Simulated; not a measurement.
Input for the program (plane-wave DFT, PAW):

```yaml
crystal:
  lattice:
    - [3.7045929309, 0.0, 0.0]
    - [0.0, 3.7045929309, 0.0]
    - [0.0, 0.0, 3.7045929309]
  atoms:
    - { symbol: "Y", position: [0.5, 0.5, 0.5] }
    - { symbol: Hg, position: [0.0, 0.0, 0.0] }
basis:
  ecutwfc: 500
kpoints:
  mp_grid: { grid: [12, 12, 12] }
  band_path:
    path:
      - [[0.0, 0.0, 0.0], [0.0, 0.5, 0.0], [0.5, 0.5, 0.0], [0.0, 0.0, 0.0], [0.5, 0.5, 0.5], [0.0, 0.5, 0.0]]
      - [[0.5, 0.5, 0.5], [0.5, 0.5, 0.0]]
    npoints: 14
hamiltonian:
  xc: r2scan
scf:
  occupations: { method: gaussian, width: 0.1 }
  n_extra_bands: 6
output:
  forces: true
  stress: true
  eigenvalues: true
  populations: true
  dos: { projected: true, de: 0.02, nscf_kmesh: { grid: [18, 18, 18] } }
  bader: true
  write_density: true
  write_potential: true
  elf: true
  volumetric_format: npy
```

Launched with
```bash
dft run input.yaml --threads 1 --pin off --max-ram 2560MiB --backend cpu --events-out ev --progress --plain --runs-dir out
```

Theory: DFT r2SCAN, scalar-relativistic, plane waves, PAW.

From the run's log, abridged (iterations and final results):

```
SCF iter   1: F=—  HF=-17688.734851 eV  |F-HF|=—  |Δ(HF+E_count)|=         —  Δρ=7.83e-3  dr2=6.35e-2  dr2_τ=9.36e-3  ethr=1.77e-3  ⟨swp⟩=5.6  Hψ=7818  notcnv=0  defer=1
SCF iter   2: F=—  HF=-17688.757471 eV  |F-HF|=—  |Δ(HF+E_count)|=   2.26e-2  Δρ=4.95e-3  dr2=2.86e-2  dr2_τ=5.87e-4  ethr=2.05e-4  ⟨swp⟩=2.0  Hψ=2930  notcnv=0  defer=114
SCF iter   3: F=—  HF=-17688.751325 eV  |F-HF|=—  |Δ(HF+E_count)|=   6.15e-3  Δρ=1.16e-3  dr2=9.87e-4  dr2_τ=1.70e-4  ethr=9.21e-5  ⟨swp⟩=2.5  Hψ=2759  notcnv=0  defer=114
SCF iter   4: F=—  HF=-17688.751501 eV  |F-HF|=—  |Δ(HF+E_count)|=   1.75e-4  Δρ=3.51e-4  dr2=9.01e-5  dr2_τ=3.74e-6  ethr=3.18e-6  ⟨swp⟩=2.7  Hψ=2596  notcnv=0  defer=114
SCF iter   5: F=—  HF=-17688.751533 eV  |F-HF|=—  |Δ(HF+E_count)|=   3.27e-5  Δρ=8.14e-5  dr2=2.53e-6  dr2_τ=2.59e-7  ethr=2.91e-7  ⟨swp⟩=2.8  Hψ=2716  notcnv=0  defer=114
SCF iter   6: F=—  HF=-17688.751537 eV  |F-HF|=—  |Δ(HF+E_count)|=   3.07e-6  Δρ=2.21e-5  dr2=2.50e-7  dr2_τ=2.36e-8  ethr=8.15e-9  ⟨swp⟩=2.0  Hψ=2403  notcnv=0  defer=114
SCF iter   7: F=-17688.751537 eV  HF=-17688.751537 eV  |F-HF|=2.17e-8  |Δ(HF+E_count)|=   2.64e-7  Δρ=8.18e-6  dr2=5.39e-8  dr2_τ=4.86e-9  ethr=3.23e-10  ⟨swp⟩=12.9  Hψ=11602  notcnv=0
SCF 1 converged in 7 iterations: F = -17688.751537 eV  dr2 = 5.39e-8
SCF converged after 7 iterations
Free energy (F): -17688.751537 eV
Harris-Foulkes:  -17688.751537 eV  (|F-HF|=2.17e-8)
Internal energy: -17688.745832 eV  (E = F + TS)
E sigma→0 (E₀):  -17688.748684 eV
Entropy (-TS):   -0.005705 eV (-2.853 meV/atom)
Fermi energy:    13.666973 eV
--- Per-component energies (eV) ---
  E_band       = -534.773027
  E_kinetic    = 908.078375
  E_local      = -3364.130945  (includes V_loc(G=0)·N_el)
  E_nonlocal   = 119.686917
  E_hartree    = 1395.186156
  E_xc         = -377.847093
  E_vxc        = -514.836431  (∫ρ·V_xc dr)
  E_paw        = -12810.731850  (= ΣΔE_a)
  E_vpaw       = -506.685062  (= ΣTr[D̂ρ^β])
  E_aug_tail   = 0.000377  (compensation charges beyond the density's cutoff)
  E_vtau       = 32.750834  (kinetic-family band-sum trace: ∫τ·v_τ [+ j·A + Jᵃ·Aᵃ] dr)
  E_ewald      = -3558.684888
  E_core_change = -0.302881  (= ΣΔE_core)
  E_smearing   = -0.005705  (= −TS)
--- Forces (eV/Å), atoms counted from 1 ---
  atom   1  Y      0.00000000     0.00000000     0.00000000
  atom   2  Hg     0.00000000     0.00000000     0.00000000
--- Stress (GPa, compression-positive) ---
       -0.029498       0.000000       0.000000
        0.000000      -0.029498       0.000000
        0.000000       0.000000      -0.029498
  P = ⅓ Tr σ = -0.0295 GPa (-0.295 kbar)
--- Band table (eV; the first three rows and the last of 84) ---
  k-point 0: bands = ["-104.2672", "-52.0433", "-52.0433", "-52.0433", "-31.2888", "-10.5018", "-10.5018", "-10.5018", "5.2820", "5.4900", "5.4900", "6.0900", "6.0900", "6.0900", "14.0517", "14.0517", "17.5937", "17.5937", "17.5937", "18.1424", "18.1424", "18.1424"]
  k-point 1: bands = ["-104.2672", "-52.0435", "-52.0433", "-52.0433", "-31.2878", "-10.5186", "-10.5007", "-10.5007", "5.3786", "5.4999", "5.5305", "6.0815", "6.0815", "6.0940", "13.9996", "14.0380", "16.9457", "16.9457", "17.5771", "17.6999", "18.8886", "18.8886"]
  k-point 2: bands = ["-104.2672", "-52.0440", "-52.0432", "-52.0432", "-31.2849", "-10.5641", "-10.4976", "-10.4976", "5.5273", "5.5468", "5.7617", "6.0583", "6.0583", "6.1050", "13.6792", "13.9999", "16.2015", "16.2015", "17.0901", "17.5316", "19.9329", "19.9329"]
  k-point 83: bands = ["-104.2672", "-52.0458", "-52.0458", "-52.0458", "-31.2447", "-10.6794", "-10.6794", "-10.6794", "5.7426", "5.7426", "5.7426", "6.5139", "6.5139", "11.5380", "11.5380", "11.5380", "11.5926", "18.6446", "18.6446", "19.2805", "19.2805", "19.2805"]
--- Löwdin populations: 2 sites ---
  site symbol q [e]
     0      Y     11.2902
     1     Hg     19.1100
  spilling = 0.019348 (of n_electrons = 31.000000)
--- Bader charges: 2 sites ---
  site symbol charge [e]  shift [e]
     0      Y      1.6556     0.0000
     1     Hg     -1.6556     0.0000
  estimated error of the sums over rays = 2.2e-4 e
```

Self-consistency was reached.

The run took 42 s on 1 thread of Arm Neoverse V1 (shared host), peak memory 0.51 GiB.

Spin–orbit coupling is left out, which can shift energies with elements as heavy as these.